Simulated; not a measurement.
A plane-wave DFT run (scalar-relativistic PAW potentials unless the input names others): input and command.

```yaml
crystal:
  lattice:
    - [3.7607248976, 0.0, 0.0]
    - [0.0, 4.8633103208, 0.0]
    - [0.0, 0.0, 26.9419054258]
  atoms:
    - { symbol: Se, position: [0.0, 0.3409184046, 0.2843119267] }
    - { symbol: Pt, position: [0.5, 0.0784873738, 0.3188644814] }
    - { symbol: Se, position: [0.0, 0.7928052789, 0.3509980828] }
    - { symbol: Se, position: [0.5, 0.3125993439, 0.4036582588] }
    - { symbol: Pt, position: [0.0, 0.0372082939, 0.4384785021] }
    - { symbol: Se, position: [0.5, 0.7532754419, 0.4719119256] }
    - { symbol: Se, position: [0.0, 0.246725841, 0.5280882284] }
    - { symbol: Pt, position: [0.5, -0.0372075144, 0.5615212768] }
    - { symbol: Se, position: [0.0, 0.687401353, 0.5963417299] }
    - { symbol: Se, position: [0.5, 0.2071950963, 0.6490022508] }
    - { symbol: Pt, position: [0.0, -0.0784883017, 0.6811354308] }
    - { symbol: Se, position: [0.5, 0.6590793888, 0.7156879059] }
basis:
  ecutwfc: 420
kpoints:
  mp_grid: { grid: [9, 7, 1] }
hamiltonian:
  xc: scan0x
scf:
  occupations: { method: gaussian, width: 0.1 }
  max_iter: 100
output:
  forces: true
  eigenvalues: true
efield:
  axis: 3
  dipole_correction: true
  ramp_width: 0.04
```

```bash
dft run input.yaml --threads 1 --pin off --max-ram 2560MiB --backend cpu --events-out ev --progress --plain --runs-dir out
```

**Question.** What will the program do with this input?

**Answer.** The program refuses it, because of an unknown functional (hamiltonian.xc: "pbesol" → "scan0x"). With the sound run's settings it is accepted.

Abridged log:
```
Error: YAML parse error: error: line 24 column 7: hamiltonian.xc: unknown variant `scan0x`, expected one of `lda`, `lda-pw`, `pw92`, `pbe`, `pbesol`, `rpbe`, `revpbe`, `blyp`, `pbe0`, `revpbe0`, `b3lyp`, `b3lyp5`, `hse06`, `wpbeh`, `hiss`, `lc_wpbe`, `cam_b3lyp`, `hf`, `r2scan`, `r2scanh`, `r2scan0`, `r2scan50`
  --> <input>:24:7
   |
22 |   mp_grid: { grid: [9, 7, 1] }
23 | hamiltonian:
24 |   xc: scan0x
   |       ^ hamiltonian.xc: unknown variant `scan0x`, expected one of `lda`, `lda-pw`, `pw92`, `pbe`, `pbesol`, `rpbe`, `revpbe`, `blyp`, `pbe0`, `revpbe0`, `b3lyp`, `b3lyp5`, `hse06`, `wpbeh`, `hiss`, `lc_wpbe`, `cam_b3lyp`, `hf`, `r2scan`, `r2scanh`, `r2scan0`, `r2scan50`
25 | scf:
26 |   occupations: { method: gaussian, width: 0.1 }
   |
```